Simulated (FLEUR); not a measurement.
# NbW (Cmmm) in FLEUR: a series of runs

Runs on NbW. Level: LDA. Tasks: band structure, equation of state.

Everything below comes from runs of FLEUR MaX-R8.1 (later development tree). Logs are shortened: lines on timing, memory, paths and dates and some standing lists are left out, and cuts for length are marked.

### Step 1. The crystal as given

Symmetry: Cmmm, No. 65, orthorhombic system. Conventional cell: a = 3.235 Å, b = 4.547 Å, c = 4.598 Å, α = 90.00°, β = 90.00°, γ = 90.00°. W (site symmetry mmm) is surrounded by 4 W at 2.79 Å and 4 Nb at 2.81 Å. Nb (site symmetry mmm) is surrounded by 4 Nb at 2.79 Å and 4 W at 2.81 Å.

The cell comes from a database or a generator and needn't be the stable form of this composition.

### Step 2. Band structure, LDA

Contents of inp.xml:

```xml
<?xml version="1.0" encoding="UTF-8" standalone="no"?>
<fleurInput fleurInputVersion="0.39">
   <comment>
      NbW                                                                                                 
   </comment>
   <calculationSetup>
      <cutoffs Kmax="4.1" Gmax="12.7" GmaxXC="12.7" numbands="0"/>
      <scfLoop itmax="60" minDistance="0.00001" maxIterBroyd="15" imix="Anderson" alpha="0.05" precondParam="0.0" spinf="2.0" sdNocoIR="T"/>
      <coreElectrons ctail="T" frcor="F" kcrel="0" coretail_lmax="0"/>
      <xcFunctional name="vwn" relativisticCorrections="F"/>
      <magnetism jspins="1"/>
      <soc l_soc="F" theta="0.0" phi="0.0" spav="F"/>
      <expertModes spex="0" secvar="F"/>
      <geometryOptimization l_f="F" forcealpha="1.0" forcemix="BFGS" epsdisp="0.00001" epsforce="0.00001"/>
      <ldaU l_linMix="F" mixParam="0.05" spinf="1.0"/>
   </calculationSetup>
   <cell>
      <bzIntegration valenceElectrons="41.0" mode="hist" fermiSmearingEnergy="0.00183747">
         <kPointListSelection listName="default-1"/>
         <!-- k-points included here -->
         <xi:include xmlns:xi="http://www.w3.org/2001/XInclude" href="kpts.xml"> </xi:include>
      </bzIntegration>
      <!-- symmetry operations included here -->
      <xi:include xmlns:xi="http://www.w3.org/2001/XInclude" href="sym.xml"> </xi:include>
      <bulkLattice scale="1.0">
         <bravaisMatrix>
[... 32 lines left out ...]
         <energyParameters s="5" p="5" d="4" f="4"/>
         <lo type="SCLO" l="0" n="4" eDeriv="0"/>
         <lo type="SCLO" l="1" n="4" eDeriv="0"/>
         <lo type="SCLO" l="1" n="4" eDeriv="1"/>
         <lo type="SCLO" l="2" n="4" eDeriv="2"/>
         <lo type="SCLO" l="3" n="4" eDeriv="2"/>
      </species>
   </atomSpecies>
   <atomGroups>
      <atomGroup species="Tungsten (W)">
         <relPos label="                   1">1.000/2.000 1.000/2.000 1.000/2.000</relPos>
         <force calculate="T" relaxXYZ="TTT"/>
      </atomGroup>
      <atomGroup species="Niobium (Nb)">
         <relPos label="                   2">.0000000000 .0000000000 .0000000000</relPos>
         <force calculate="T" relaxXYZ="TTT"/>
      </atomGroup>
   </atomGroups>
   <output dos="F" band="F" slice="F">
      <checks vchk="F" cdinf="F"/>
      <bandDOS minEnergy="-.5*Htr" maxEnergy="0.5*Htr" sigma="0.015" storeEVData="T"/>
      <vacuumDOS vacdos="F" integ="F" star="F" nstars="0" locx1="0.0" locy1="0.0" locx2="0.0" locy2="0.0" nstm="0" tworkf="0.0"/>
      <unfoldingBand unfoldBand="F" supercellX="1" supercellY="1" supercellZ="1"/>
      <plotting iplot="0" polar="F">
         <plot TwoD="T" vec1="  1.0  0.0  0.0" vec2="  0.0  1.0  0.0" vec3="  0.0  0.0  1.0" zero="  0.0  0.0  0.0" file="plot"/>
      </plotting>
      <chargeDensitySlicing numkpt="0" minEigenval="0.0" maxEigenval="0.0" nnne="0" pallst="F"/>
      <specialOutput eonly="F"/>
      <moessbauerParams electricFieldGradient="T" isomerShift="T" coreHyperfine="T" valenceHyperfine="T"/>
      <magneticCircularDichroism mcd="F" energyLo="-10.0" energyUp="0.0"/>
   </output>
  <!-- We include the file relax.xml here to enable relaxations (see documentation) -->
  <xi:include xmlns:xi="http://www.w3.org/2001/XInclude" href="relax.xml"> <xi:fallback/> </xi:include>
</fleurInput>
```

Contents of crystal.txt:

```
NbW
&input cartesian=F /
1.6174292500  -2.2736268592  0.0000000000
1.6174292500  2.2736268592  0.0000000000
0.0000000000  0.0000000000  4.5984946638
1.8897261246
1.0 1.0 1.0

2
74 0.5000000000  0.5000000000  0.5000000000
41 0.0000000000  0.0000000000  0.0000000000

&kpt div1=10 div2=10 div3=6 gamma=T /
```

Contents of inp.xml (bands):

```
<?xml version="1.0" encoding="UTF-8" standalone="no"?>
<fleurInput fleurInputVersion="0.39">
   <comment>
      NbW                                                                                                 
   </comment>
   <calculationSetup>
      <cutoffs Kmax="4.1" Gmax="12.7" GmaxXC="12.7" numbands="0"/>
      <scfLoop itmax="60" minDistance="0.00001" maxIterBroyd="15" imix="Anderson" alpha="0.05" precondParam="0.0" spinf="2.0" sdNocoIR="T"/>
      <coreElectrons ctail="T" frcor="F" kcrel="0" coretail_lmax="0"/>
      <xcFunctional name="vwn" relativisticCorrections="F"/>
      <magnetism jspins="1"/>
      <soc l_soc="F" theta="0.0" phi="0.0" spav="F"/>
      <expertModes spex="0" secvar="F"/>
      <geometryOptimization l_f="F" forcealpha="1.0" forcemix="BFGS" epsdisp="0.00001" epsforce="0.00001"/>
      <ldaU l_linMix="F" mixParam="0.05" spinf="1.0"/>
   </calculationSetup>
   <cell>
      <bzIntegration valenceElectrons="41.0" mode="hist" fermiSmearingEnergy="0.00183747">
         <kPointListSelection listName="path-1"/>
         <!-- k-points included here -->
         <xi:include xmlns:xi="http://www.w3.org/2001/XInclude" href="kpts.xml"> </xi:include>
      </bzIntegration>
      <!-- symmetry operations included here -->
      <xi:include xmlns:xi="http://www.w3.org/2001/XInclude" href="sym.xml"> </xi:include>
      <bulkLattice scale="1.0">
         <bravaisMatrix>
[... 31 lines left out ...]
         </electronConfig>
         <energyParameters s="5" p="5" d="4" f="4"/>
         <lo type="SCLO" l="0" n="4" eDeriv="0"/>
         <lo type="SCLO" l="1" n="4" eDeriv="0"/>
         <lo type="SCLO" l="1" n="4" eDeriv="1"/>
         <lo type="SCLO" l="2" n="4" eDeriv="2"/>
         <lo type="SCLO" l="3" n="4" eDeriv="2"/>
      </species>
   </atomSpecies>
   <atomGroups>
      <atomGroup species="Tungsten (W)">
         <relPos label="                   1">1.000/2.000 1.000/2.000 1.000/2.000</relPos>
         <force calculate="T" relaxXYZ="TTT"/>
      </atomGroup>
      <atomGroup species="Niobium (Nb)">
         <relPos label="                   2">.0000000000 .0000000000 .0000000000</relPos>
         <force calculate="T" relaxXYZ="TTT"/>
      </atomGroup>
   </atomGroups>
   <output dos="F" band="T" slice="F">
      <checks vchk="F" cdinf="F"/>
      <bandDOS minEnergy="-.5*Htr" maxEnergy="0.5*Htr" sigma="0.015" storeEVData="T"/>
      <vacuumDOS vacdos="F" integ="F" star="F" nstars="0" locx1="0.0" locy1="0.0" locx2="0.0" locy2="0.0" nstm="0" tworkf="0.0"/>
      <unfoldingBand unfoldBand="F" supercellX="1" supercellY="1" supercellZ="1"/>
      <plotting iplot="0" polar="F">
         <plot TwoD="T" vec1="  1.0  0.0  0.0" vec2="  0.0  1.0  0.0" vec3="  0.0  0.0  1.0" zero="  0.0  0.0  0.0" file="plot"/>
      </plotting>
      <chargeDensitySlicing numkpt="0" minEigenval="0.0" maxEigenval="0.0" nnne="0" pallst="F"/>
      <specialOutput eonly="F"/>
      <moessbauerParams electricFieldGradient="T" isomerShift="T" coreHyperfine="T" valenceHyperfine="T"/>
      <magneticCircularDichroism mcd="F" energyLo="-10.0" energyUp="0.0"/>
   </output>
  <!-- We include the file relax.xml here to enable relaxations (see documentation) -->
  <xi:include xmlns:xi="http://www.w3.org/2001/XInclude" href="relax.xml"> <xi:fallback/> </xi:include>
</fleurInput>
```

Potentials or basis: all-electron, FLAPW.

Started as:

```console
$ inpgen -f crystal.txt -profile fastHighL
$ # inp.xml edited to the form shown
$ fleur_MPI
$ fleur_MPI   # second run, on inp.xml (bands)
```

The program printed:

```text
Welcome to FLEUR        (www.flapw.de)
      MaX-Release 8.1          (www.max-centre.eu)

 ========== k-point set info ==========
 Selected k-point list: default-1
 k-point list type: mesh
 10 x 10 x 6
 Number of k points: 124

 ------------Calculation Setup---------------------------
 Number of MPI-tasks      :            1
 Number of PE/node        :            1
 Number of OMP-threads    :            1
 Most efficient MPI parallelization for:
           1           2           4          31          62         124
 Additional eigenvalue parallelization possible
 Number of basis functions:          347
 Approximate size of matrices (H+S) per k-point:         0.002 GB
 --------------------------------------------------------
 Iteration:     1   Distance:      14.79689485 me/bohr^3
 Iteration:     2   Distance:      12.61366028 me/bohr^3
 Iteration:     3   Distance:       8.98430437 me/bohr^3
 Iteration:     4   Distance:       4.72841979 me/bohr^3
 Iteration:     5   Distance:       3.96287901 me/bohr^3
 Iteration:     6   Distance:       1.32638262 me/bohr^3
 Iteration:     7   Distance:       1.27993673 me/bohr^3
 Iteration:     8   Distance:       0.32389343 me/bohr^3
 Iteration:     9   Distance:       0.29423258 me/bohr^3
 Iteration:    10   Distance:       0.03212114 me/bohr^3
 Iteration:    11   Distance:       0.02782785 me/bohr^3
 Iteration:    12   Distance:       0.00421721 me/bohr^3
 Iteration:    13   Distance:       0.00107756 me/bohr^3
 Iteration:    14   Distance:       0.00077611 me/bohr^3
 Iteration:    15   Distance:       0.00009868 me/bohr^3
 Iteration:    16   Distance:       0.00008759 me/bohr^3
 Iteration:    17   Distance:       0.00006950 me/bohr^3
 Iteration:    18   Distance:       0.00001961 me/bohr^3
 Iteration:    19   Distance:       0.00000459 me/bohr^3

 ********************************************************************
 Run finished successfully
 Stop message:
   all done
 ********************************************************************
```

Run time: 1.8 min. Hardware: 1 thread of Arm Neoverse V2, shared host; peak memory 0.07 GiB.

What came out:

```
Free energy                                           : -543499.1542 eV
Band gap along the path                               : none (metal or under the smearing width)
Valence electrons inside the program's atomic spheres : W 25.79; Nb 10.94 (radii W 2.44, Nb 2.44 bohr)
```

Levels at the corners of the path, in eV from the Fermi level:
| point | band 17 | band 18 | band 19 | band 20 | band 21 | band 22 | band 23 | band 24 |
| --- | --- | --- | --- | --- | --- | --- | --- | --- |
| Γ | -4.43 | -2.35 | -0.11 | -0.08 | -0.02 | 1.88 | 2.78 | 2.93 |
| X | -3.55 | -3.27 | -2.28 | 0.24 | 2.86 | 3.07 | 3.40 | 3.88 |
| S | -2.70 | -2.13 | -1.82 | -0.96 | -0.82 | 2.39 | 3.12 | 3.43 |
| R | -4.29 | -2.44 | -2.04 | 1.58 | 2.34 | 2.94 | 2.95 | 3.78 |
| A | -2.18 | -2.10 | -2.05 | -1.91 | -1.80 | 3.46 | 3.46 | 3.84 |
| Z | -4.25 | -1.75 | -0.96 | -0.89 | -0.42 | 2.14 | 2.23 | 2.84 |
| Γ | -4.43 | -2.35 | -0.11 | -0.08 | -0.02 | 1.88 | 2.78 | 2.93 |
| Y | -4.41 | -4.33 | -2.24 | 1.99 | 2.97 | 3.79 | 5.62 | 5.72 |
| X1 | -3.55 | -3.27 | -2.28 | 0.24 | 2.86 | 3.07 | 3.40 | 3.88 |
| A1 | -2.18 | -2.10 | -2.05 | -1.91 | -1.80 | 3.46 | 3.46 | 3.84 |
| T | -3.15 | -2.47 | -2.22 | 0.12 | 0.70 | 0.79 | 1.80 | 5.91 |
| Y | -4.41 | -4.33 | -2.24 | 1.99 | 2.97 | 3.79 | 5.62 | 5.72 |
| Z | -4.25 | -1.75 | -0.96 | -0.89 | -0.42 | 2.14 | 2.23 | 2.84 |
| T | -3.15 | -2.47 | -2.22 | 0.12 | 0.70 | 0.79 | 1.80 | 5.91 |

Core levels (eV from the Fermi level):
| atom | levels |
| --- | --- |
| 1 W | 1s1/2 -69336.5, 2s1/2 -11956.0, 2p1/2 -11435.9, 2p3/2 -10084.5, 3s1/2 -2748.6, 3p1/2 -2516.6, 3p3/2 -2224.5, 4s1/2 -561.8, 3d3/2 -1832.8, 3d5/2 -1769.2, 4p1/2 -465.7, 4p3/2 -397.7, 4d3/2 -239.6, 4d5/2 -227.0 |
| 2 Nb | 1s1/2 -18768.6, 2s1/2 -2621.7, 2p1/2 -2407.3, 2p3/2 -2311.7, 3s1/2 -433.1, 3p1/2 -352.4, 3p3/2 -336.9, 3d3/2 -193.7, 3d5/2 -190.9 |

Caveat: spin-orbit coupling is left out, which moves the levels of the heavy elements.

### Step 3. Equation of state, LDA, 15.90 Å³/atom (volume scaled by 0.94)

Changes to inp.xml since step 2:

```diff
@@ -6,3 +6,3 @@
    <calculationSetup>
-      <cutoffs Kmax="4.1" Gmax="12.7" GmaxXC="12.7" numbands="0"/>
+      <cutoffs Kmax="4.14" Gmax="12.8" GmaxXC="12.8" numbands="0"/>
       <scfLoop itmax="60" minDistance="0.00001" maxIterBroyd="15" imix="Anderson" alpha="0.05" precondParam="0.0" spinf="2.0" sdNocoIR="T"/>
@@ -24,3 +24,3 @@
       <xi:include xmlns:xi="http://www.w3.org/2001/XInclude" href="sym.xml"> </xi:include>
-      <bulkLattice scale="1.0">
+      <bulkLattice scale="0.9795861087">
          <bravaisMatrix>
@@ -34,3 +34,3 @@
       <species name="Tungsten (W)" element="W" atomicNumber="74">
-         <mtSphere radius="2.44" gridPoints="807" logIncrement="0.016"/>
+         <mtSphere radius="2.37" gridPoints="807" logIncrement="0.016"/>
          <atomicCutoffs lmax="10" lnonsphr="10"/>
@@ -49,3 +49,3 @@
       <species name="Niobium (Nb)" element="Nb" atomicNumber="41">
-         <mtSphere radius="2.44" gridPoints="807" logIncrement="0.016"/>
+         <mtSphere radius="2.37" gridPoints="807" logIncrement="0.016"/>
          <atomicCutoffs lmax="10" lnonsphr="10"/>
```

Potentials or basis: all-electron, FLAPW.

Started as:

```console
$ inpgen -f crystal.txt -profile fastHighL
$ # inp.xml edited to the form shown
$ fleur_MPI
```

It took 1.7 min on 1 thread of Arm Neoverse V2, shared host; peak memory 0.09 GiB.

The run converged. Its results:

| Item | Value |
| --- | --- |
| Free energy | -543499.2029 eV |
| Band gap on the k mesh | none (metal or under the smearing width) |
| Valence electrons inside the program's atomic spheres | W 25.64; Nb 10.82 (radii W 2.37, Nb 2.37 bohr) |

### Step 4. Equation of state, LDA, 16.23 Å³/atom (volume scaled by 0.96)

Changes to inp.xml since step 3:

```diff
@@ -24,3 +24,3 @@
       <xi:include xmlns:xi="http://www.w3.org/2001/XInclude" href="sym.xml"> </xi:include>
-      <bulkLattice scale="0.9795861087">
+      <bulkLattice scale="0.9864848297">
          <bravaisMatrix>
```

Started as:

```console
$ inpgen -f crystal.txt -profile fastHighL
$ # inp.xml edited to the form shown
$ fleur_MPI
```

It took 1.7 min on 1 thread of Arm Neoverse V2, shared host; peak memory 0.09 GiB.

Results (log left out):

```yaml
Free_energy: -543499.2060 eV
Band_gap_on_the_k_mesh: none (metal or under the smearing width)
Valence_electrons_inside_the_program's_atomic_spheres: W 25.60; Nb 10.78 (radii W 2.37, Nb 2.37 bohr)
```

### Step 5. Equation of state, LDA, 16.91 Å³/atom

Changes to inp.xml since step 4:

```diff
@@ -24,3 +24,3 @@
       <xi:include xmlns:xi="http://www.w3.org/2001/XInclude" href="sym.xml"> </xi:include>
-      <bulkLattice scale="0.9864848297">
+      <bulkLattice scale="1.0000000000">
          <bravaisMatrix>
```

Started as:

```console
$ inpgen -f crystal.txt -profile fastHighL
$ # inp.xml edited to the form shown
$ fleur_MPI
```

Wall time 1.8 min (1 thread of Arm Neoverse V2, shared host); peak memory 0.09 GiB.

Results (log left out):

- Free energy: -543499.1474 eV
- Band gap on the k mesh: none (metal or under the smearing width)
- Valence electrons inside the program's atomic spheres: W 25.53; Nb 10.71 (radii W 2.37, Nb 2.37 bohr)

### Step 6. Equation of state, LDA, 17.59 Å³/atom (volume scaled by 1.04)

Changes to inp.xml since step 5:

```diff
@@ -24,3 +24,3 @@
       <xi:include xmlns:xi="http://www.w3.org/2001/XInclude" href="sym.xml"> </xi:include>
-      <bulkLattice scale="1.0000000000">
+      <bulkLattice scale="1.0131594038">
          <bravaisMatrix>
```

Potentials or basis: all-electron, FLAPW.

Started as:

```console
$ inpgen -f crystal.txt -profile fastHighL
$ # inp.xml edited to the form shown
$ fleur_MPI
```

Wall time 2 min (1 thread of Arm Neoverse V2, shared host); peak memory 0.09 GiB.

Results (log left out):

```yaml
Free_energy: -543499.0167 eV
Band_gap_on_the_k_mesh: none (metal or under the smearing width)
Valence_electrons_inside_the_program's_atomic_spheres: W 25.47; Nb 10.65 (radii W 2.37, Nb 2.37 bohr)
```

### Step 7. Equation of state, LDA, 17.93 Å³/atom (volume scaled by 1.06)

Changes to inp.xml since step 6:

```diff
@@ -24,3 +24,3 @@
       <xi:include xmlns:xi="http://www.w3.org/2001/XInclude" href="sym.xml"> </xi:include>
-      <bulkLattice scale="1.0131594038">
+      <bulkLattice scale="1.0196128224">
          <bravaisMatrix>
```

Started as:

```console
$ inpgen -f crystal.txt -profile fastHighL
$ # inp.xml edited to the form shown
$ fleur_MPI
```

It took 2 min on 1 thread of Arm Neoverse V2, shared host; peak memory 0.09 GiB.

Results (log left out):

| Item | Value |
| --- | --- |
| Free energy | -543498.9286 eV |
| Band gap on the k mesh | none (metal or under the smearing width) |
| Valence electrons inside the program's atomic spheres | W 25.44; Nb 10.62 (radii W 2.37, Nb 2.37 bohr) |

### Step 8. Equation of state, LDA

This step only gathers the single runs of the series.

What came out:

| Property | Result |
| --- | --- |
| Equilibrium volume | 16.11 Å³/atom |
| Bulk modulus at fixed shape and positions | 261 GPa |
| Pressure derivative of the bulk modulus | 4.1 (rough: it moves with the points fitted) |

Energy against volume, from the lowest point:
| volume (Å³/atom) | energy (meV/atom) |
| --- | --- |
| 15.896 | 1.54 |
| 16.234 | 0.00 |
| 16.911 | 29.29 |
| 17.587 | 94.65 |
| 17.925 | 138.71 |

Caveat: the cell was scaled at fixed shape and fractional positions, which overstates the stiffness of a crystal with free parameters, most of all of layers and chains. The run has no spin-orbit coupling, so splittings on W are missing.
